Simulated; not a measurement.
Runs of the program on Te2Mo. The cell holds a slab with vacuum, 12 atoms: a = 3.561 Å, b = 3.561 Å, c = 38.990 Å, α = 90.00°, β = 90.00°, γ = 120.00°.

```csv
task,level,U,cell,k mesh,hubbard projectors,double counting,gap on the mesh (eV),relaxed volume (Å³/atom),largest force (eV/Å)
single point,PBEsol,-,as given,7 × 7 × 1,-,-,(a),-,0.18
single point,PBEsol+U,Mo d U = 2 eV,as given,7 × 7 × 1,ortho-atomic (the default),fll (the default),1.12,-,0.21
relaxation of cell and atoms,revPBE+D3(BJ),-,relaxed,9 × 9 × 1,-,-,0.63,31.36,-
relaxation of cell and atoms,BLYP,-,relaxed,7 × 7 × 1,-,-,1.17,(b),0.01
single point,PBEsol+U,Mo d U = 3 eV,as given,7 × 7 × 1,ortho-atomic (the default),fll (the default),1.12,-,0.23
```

Alike in all rows: potentials or basis built-in PAW; no spin polarisation; cutoff (eV) 420; smearing fermi-dirac 0.05 eV.

Problem. Estimate the missing entries.

Solution. (a) 1.09; (b) 41.21.

Caveats: odd divisions of the mesh miss points on the zone boundary, where band edges often lie, so the gap on the mesh can be too wide; spin-orbit coupling is left out, which moves the levels of the heavy elements; the PAW data sets come from PBE, with cores solved anew for the run's functional, which leaves a small shift of forces and pressure; the U is typed as a test and isn't derived for this compound (some runs); the plane-wave basis is chosen anew once the cell has moved, so the energies of steps on either side of that aren't comparable (some runs); the volume moved by over 15 % (some runs); without dispersion, layers of such crystals drift apart on relaxing, which shifts levels and gaps (some runs).

A k mesh can miss the band edges, and the runs leave out spin-orbit coupling on Mo, Te.

Wall-clock times with 12 atoms in the input: PBEsol single point, 6.3 s; PBEsol+U single point (2 runs), 8.2 to 8.5 s each; revPBE+D3(BJ) cell relaxation, 1.7 min; BLYP cell relaxation, 3.6 min. They ran on 4 threads of Arm Neoverse V1 or Arm Neoverse V2. Launch command: `dft run input.yaml --threads 4 --pin off --max-ram 11264MiB --backend cpu --events-out ev --progress --plain --runs-dir out`. The times give a sense of scale, and aren't a controlled comparison. The hosts were shared, so the times are rough. The program was a development build.
